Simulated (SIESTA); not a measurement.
# HgPd in SIESTA: the effect of pseudo set

Slab: HgPd, a slab with vacuum.

```xyz
6
Lattice="3.0300 0.0000 0.0000 0.0000 3.0300 0.0000 0.0000 0.0000 24.2300" Properties=species:S:1:pos:R:3 pbc="T T T"
Pd    1.5150    1.5150    7.5000
Hg    0.0000    0.0000    9.3460
Pd    1.5150    1.5150   11.1920
Hg    0.0000    0.0000   13.0380
Pd    1.5150    1.5150   14.8840
Hg    0.0000    0.0000   16.7300
```

Alike in all runs:

- Program: SIESTA 5.4.2
- Task: single point
- Functional: PBE
- Basis: DZP (energy shift 0.003 Ry; two zetas on semicore shells)
- Grid cutoff: 800 Ry
- Energy shift: 0.003 Ry
- k mesh: 9 × 9 × 1
- Occupations: fermi-dirac, width 0.05 eV
- Spin: no spin polarisation

```tsv
pseudo set	largest force (eV/Å)
PseudoDojo 0.4 standard	0.47
PseudoDojo 0.4 stringent	0.50
PseudoDojo 0.5 standard	0.47
SG15 1.2	0.60
SPMS 1.0	?
unnamed-code NC	0.47
```

Task: What does the run with pseudo set SPMS 1.0 give?

Result: Largest force 0.49 eV/Å.

Cost: 6 timed runs behind this (PBE single point; inputs of 6 atoms) took 67 s to 2.4 min of wall time each (median 2.2 min), on one thread of Arm Neoverse V2. Launch command of the longest: `siesta < HgPd.fdf > HgPd.out 2>&1`. The hosts were shared, so the times are rough.
